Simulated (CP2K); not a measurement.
NbRu under changes of volume

One of the cells (16.139 Å³/atom); the others are scaled copies at fixed shape and fractional positions:

```xyz
2
Lattice="3.1840 0.0000 0.0000 0.0000 3.1840 0.0000 0.0000 0.0000 3.1840" Properties=species:S:1:pos:R:3 pbc="T T T"
Ru    1.5920    1.5920    1.5920
Nb    0.0000    0.0000    0.0000
```

* Program: CP2K 2026.2
* Functional: PBE
* Potentials or basis: POTENTIAL_UZH Ru GTH-PBE-q16, Nb GTH-PBE-q13; TZVP-MOLOPT-PBE-GTH basis
* Density cutoff: 6123 eV
* k mesh: 8 × 8 × 8
* Occupations: fermi-dirac, width 0.05 eV
* Spin: no spin polarisation

```tsv
volume (Å³/atom)	energy over the lowest point (meV/atom)	pressure (GPa)
15.171	?	?
15.494	18.61	10.0
15.817	4.18	4.6
16.139	0.00	-0.2
16.462	5.03	-4.5
16.785	18.33	-8.4
17.108	39.06	-11.9
```

Task: What does the run at 15.171 Å³/atom give?

Result: Energy over the lowest point 44.46 meV/atom; pressure 16.0 GPa.

Worked out: A Birch-Murnaghan fit of order 3 (a polynomial in V^(-2/3)) to the other rows has its minimum at 16.12 Å³/atom with B0 = V·E''(V) = 230 GPa and B' = 4.4. It gives 44.50 meV/atom at 15.171 Å³/atom, against the run's 44.46, and -dE/dV = 15.9 GPa, against 16.0.

Energies are extrapolated to zero smearing.

Caveats: the basis of atomic orbitals isn't converged, which shifts pressures, moduli and gaps.

Run times: 7 timed runs behind this (PBE single point; inputs of 2 atoms) took 54 s to 2 min of wall time each (median 84 s), on one thread of Intel Xeon 6975P-C (Granite Rapids). Launch command: `OMP_NUM_THREADS=1 cp2k.psmp -i nbru_eos.inp -o nbru_eos.out`. The hosts were shared with other jobs, which can slow a run.
